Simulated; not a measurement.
**Ga3Sn: what symmetry allows forces and stress to be**

```xyz
4
Lattice="4.5644 0.0000 -0.1088 0.0000 4.2391 0.0000 -0.1088 0.0000 4.7013" Properties=species:S:1:pos:R:3 pbc="T T T"
Ga   -0.1226    2.1196    2.2604
Ga    2.1622    0.0000    2.2890
Ga    2.3182    2.1196   -0.0777
Sn    0.0979    0.0000    0.1209
```

These are results of an electronic-structure code, DFT PBE, scalar-relativistic, plane waves, PAW, not measurements.

Cutoff 420 eV; k points 8×10×8 on the computed 4-atom cell (Γ-centred); Gaussian smearing, width 0.10 eV; no spin polarisation.

This distorted cell has space group Pm, with 2 operations.

Task: Without a calculation: in which directions can each atom feel a force?

Result: A force must be left unchanged by every operation that keeps its atom in place, so it lies in the space that those operations leave fixed. Atoms that the group maps onto each other feel forces of one size.
```json
{"atom": "Ga1", "site symmetry": "m", "operations at the site": "2", "equivalent to atom": "1", "allowed force (Cartesian)": "in the plane normal to (0.00, 1.00, 0.00)"}
{"atom": "Ga2", "site symmetry": "m", "operations at the site": "2", "equivalent to atom": "2", "allowed force (Cartesian)": "in the plane normal to (0.00, 1.00, 0.00)"}
{"atom": "Ga3", "site symmetry": "m", "operations at the site": "2", "equivalent to atom": "3", "allowed force (Cartesian)": "in the plane normal to (0.00, 1.00, 0.00)"}
{"atom": "Sn4", "site symmetry": "m", "operations at the site": "2", "equivalent to atom": "4", "allowed force (Cartesian)": "in the plane normal to (0.00, 1.00, 0.00)"}
```

That leaves 8 independent force components of 12, tied by 2 conditions that the forces sum to zero, so 6 remain. A relaxation in this cell that keeps the symmetry moves the atoms in these directions alone.

Task: And the stress tensor?

Result: It must be invariant under the point group, which leaves 4 independent components: yz, xy vanish.

Task: Do the computed values obey this?

Result: Yes. Forces (eV/Å):
```
Ga1 -0.068  0.000  0.289
Ga2  0.173  0.000  0.199
Ga3  0.063  0.000 -0.125
Sn4 -0.168  0.000 -0.363
```

Stress (GPa, compression positive, xx yy zz yz xz xy): -1.71 -1.07 -2.66 0.00 0.49 0.00. The program imposes the same operations on density, forces and stress, so this confirms the analysis and is no independent test of the calculation.

Time and hardware: the PBE single point behind this (4 atoms in its input) took 89 s (wall time) on one thread (processor not recorded). Launch command: `dft run input.yaml --threads 1 --pin off --max-ram 1331MiB --backend cpu --events-out ev --progress --plain --runs-dir out`. The program was a development build.
